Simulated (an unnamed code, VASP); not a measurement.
# Te2Mo: VASP beside the unnamed code

INCAR

```
ALGO     = Normal         # electronic algorithm
EDIFF    = 1E-6           # SCF threshold, eV
EDIFFG   = -0.005         # ionic threshold
ENCUT    = 600            # plane-wave cutoff, eV
GGA      = PS             # functional
IBRION   = 2              # ionic algorithm
ISIF     = 3              # what is computed and relaxed
ISMEAR   = 0              # smearing method
LASPH    = True           # aspherical terms in the spheres
LCHARG   = False          # write CHGCAR
LREAL    = False          # projectors in reciprocal space
LWAVE    = False          # write WAVECAR
NELM     = 100            # most SCF steps
NSW      = 100            # ionic steps
PREC     = Accurate       # precision mode
SIGMA    = 0.02           # smearing width, eV
```

Contents of KPOINTS:

```
k-points
0
Gamma
  9 9 2
```

Contents of POSCAR:

```
Te2Mo
1.0
    3.5182000000      0.0000000000      0.0000000000
   -1.7591000000      3.0468505756      0.0000000000
    0.0000000000      0.0000000000     13.9736000000
Te Mo
4 2
Direct
    0.3333333333      0.6666666667      0.6210000000
    0.6666666667      0.3333333333      0.1210000000
    0.3333333333      0.6666666667      0.8790000000
    0.6666666667      0.3333333333      0.3790000000
    0.3333333333      0.6666666667      0.2500000000
    0.6666666667      0.3333333333      0.7500000000
```

Input for the unnamed code:

```yaml
crystal:
  lattice:
    - [3.5182, 0.0, 0.0]
    - [-1.7591, 3.0468505756, 0.0]
    - [0.0, 0.0, 13.9736]
  atoms:
    - { symbol: Te, position: [0.3333333333, 0.6666666667, 0.621] }
    - { symbol: Te, position: [0.6666666667, 0.3333333333, 0.121] }
    - { symbol: Te, position: [0.3333333333, 0.6666666667, 0.879] }
    - { symbol: Te, position: [0.6666666667, 0.3333333333, 0.379] }
    - { symbol: Mo, position: [0.3333333333, 0.6666666667, 0.25] }
    - { symbol: Mo, position: [0.6666666667, 0.3333333333, 0.75] }
basis:
  ecutwfc: 420
kpoints:
  mp_grid: { grid: [9, 9, 2] }
hamiltonian:
  xc: pbesol
scf:
  occupations: { method: gaussian, width: 0.02 }
output:
  forces: true
  stress: true
  eigenvalues: true
  write_density: true
  write_potential: true
  elf: true
  volumetric_format: npy
relax:
  adjacent_minimum: "off"
  f_tol: 0.005
  max_steps: 80
  cell: { stress_tol: 0.05 }
```

Alike in both runs: task relaxation of cell and atoms; functional PBEsol; k mesh 9 × 9 × 2; occupations gaussian, width 0.02 eV; no spin polarisation.

|  | VASP | unnamed code |
| --- | --- | --- |
| version | VASP 6.6.1 | unnamed code |
| potentials or method | VASP PAW PBE potentials, release 64 (Te, Mo_sv) | scalar-relativistic, plane waves, PAW |
| plane-wave cutoff (eV) | 600 | 420 |
| valence electrons in the cell | 52 | 92 |

|  | VASP | unnamed code | unnamed code less VASP |
| --- | --- | --- | --- |
| gap on the k mesh at the Fermi level, each at its own relaxed structure (eV) | 0.78 | 0.80 | +0.011 |
| relaxed volume (Å³/atom) | 24.66 | 24.69 | +0.021 |
| relaxed cell length with the largest relative difference (Å) | 14.001 | 14.010 | +0.0094 |
| energy change over the relaxation (meV/atom) | -1 | -1 | -0.1 |

The two sets of potentials don't hold the same shells in valence.

Caveats: the PAW data sets were made with another functional, which shifts forces and pressure a little (VASP); spin-orbit coupling is left out, which moves the levels of the heavy elements; an odd mesh through Γ misses points on the zone boundary, where band edges often lie; this functional lacks dispersion, which binds the layers, so the pressure and a relaxed spacing across them are unreliable. PBEsol gaps usually lie below the measured ones, often by a third to a half.

Cost of the runs:

- unnamed code: 56 s of wall time on 1 thread of an Intel Xeon Platinum 8259CL (Skylake/Cascade Lake), started by `dft run input.yaml --threads 1 --pin off --max-ram 2560MiB --backend cpu --events-out ev --progress --plain --runs-dir out`.

Each time is that of a single run on a host shared with other jobs, which can slow it. The unnamed code's time covers its whole relaxation, of 5 steps. The unnamed code was a development build. These times show the scale of the cost.
